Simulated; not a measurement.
SiO2: a faulty run and its cure

Someone meant to compute SiO2 with PBE, plane waves and PAW and wrote this input.

```yaml
crystal:
  lattice:
    - [3.9755720963, 2.29529762, 2.6165425814]
    - [-3.9755720963, 2.29529762, 2.6165425814]
    - [0.0, -4.59059524, 2.6165425814]
  atoms:
    - { symbol: Si, position: [0.71567092, 0.28432908, 0.5] }
    - { symbol: Si, position: [0.5, 0.71567092, 0.28432908] }
    - { symbol: Si, position: [0.28432908, 0.5, 0.71567092] }
    - { symbol: O, position: [0.30948823, 0.69051177, 0.5] }
    - { symbol: O, position: [0.5, 0.30948823, 0.69051177] }
    - { symbol: O, position: [0.69051177, 0.5, 0.30948823] }
    - { symbol: O, position: [0.0, 0.333518335, 0.666481665] }
    - { symbol: O, position: [0.666481665, 0.0, 0.333518335] }
    - { symbol: O, position: [0.333518335, 0.666481665, 0.0] }
basis:
  ecutwfc: 420
kpoints:
  mp_grid: { grid: [6, 6, 6] }
hamiltonian:
  xc: pbe
  functional: pbe
scf:
  occupations: { method: gaussian, width: 0.02 }
output:
  forces: true
  stress: true
  eigenvalues: true
```

Command:

```bash
dft run input.yaml --threads 2 --pin off --max-ram 5120MiB --backend cpu --events-out ev --progress --plain --runs-dir out
```

Output, shortened:

```text
Error: YAML parse error: error: line 22 column 3: unknown field `functional`, expected one of xc, dispersion, noncollinear_xc, pseudopotentials, hubbard, deformation_potential_offset, integrals
  --> <input>:22:3
   |
20 | hamiltonian:
21 |   xc: pbe
22 |   functional: pbe
   |   ^ unknown field `functional`, expected one of xc, dispersion, noncollinear_xc, pseudopotentials, hubbard, deformation_potential_offset, integrals
23 | scf:
24 |   occupations: { method: gaussian, width: 0.02 }
   |
```

Problem. Which fault does the input hold?
A. Cartesian positions typed as fractional ones
B. Fixed occupations on a metal
C. Spin-orbit coupling without non-collinear spin
D. A key that the program doesn't know
E. A Hubbard U on a shell that the atom lacks

Solution. D. The parser takes only the keys that it knows. The cure is the key removed, its setting being given under the right name.

Mended input, as a difference:

```diff
 hamiltonian:
-  functional: pbe
```

The mended run converges, with a pressure of 4.06 GPa, a largest force of 0.421 eV/Å, a gap on the mesh of 5.72 eV.

The mended run took 4.5 s on 2 threads of Intel(R) Xeon(R) 6975P-C (Granite Rapids), with other jobs on the host, peak memory 0.46 GiB.

This form isn't the usual stable structure of the compound.